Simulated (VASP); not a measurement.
Ti3AlC:

```
Ti Al C
1.0
     4.16994    0.00000    0.00000
     0.00000    4.16994    0.00000
     0.00000    0.00000    4.16994
Ti Al C
3 1 1
Direct
  0.00000 0.50000 0.50000
  0.50000 0.00000 0.50000
  0.50000 0.50000 0.00000
  0.00000 0.00000 0.00000
  0.50000 0.50000 0.50000
```

The cell comes from a database or a generator and needn't be the stable form of this composition.

```yaml
Program: VASP 6.6.1
Task: relaxation of cell and atoms
Functional: PBEsol
Potentials_or_basis: VASP PAW PBE potentials, release 64 (Ti_sv, Al, C)
Cutoff: 600 eV
k_mesh: 5 × 5 × 5
Occupations: fermi-dirac, width 0.05 eV
Spin: no spin polarisation
```

At the start: pressure -3.2 GPa; volume 14.50 Å³/atom.

Where does the relaxation end?

Over 3 steps the energy falls by 3.0 meV/atom and the volume is 14.21 Å³/atom (-2.0 %); space group Pm-3m (No. 221, to 0.05 Å).

The path:
| step | energy change (eV) | largest force (eV/Å) | pressure (GPa) | volume (Å³) |
| --- | --- | --- | --- | --- |
| 1 | 0.0000 | 0.0000 | -3.22 | 72.51 |
| 2 | 0.0021 | 0.0000 | 3.70 | 69.50 |
| 3 | -0.0151 | 0.0000 | -0.01 | 71.03 |

Final structure:
```
CELL_PARAMETERS angstrom
4.14139 0.00000 0.00000
0.00000 4.14139 0.00000
0.00000 0.00000 4.14139
ATOMIC_POSITIONS crystal
Ti 0.00000 0.50000 0.50000
Ti 0.50000 0.00000 0.50000
Ti 0.50000 0.50000 0.00000
Al 0.00000 0.00000 0.00000
C 0.50000 0.50000 0.50000
```

Caveat: the PAW data sets were made with another functional, which shifts forces and pressure a little.

Timing: the PBEsol cell relaxation behind this (5 atoms in its input) took 1.8 min on one MPI rank of Intel Xeon Platinum 8259CL (Skylake/Cascade Lake). Launch command: `mpirun -np 1 vasp_std > vasp.out`. The host was shared, so the time is rough.
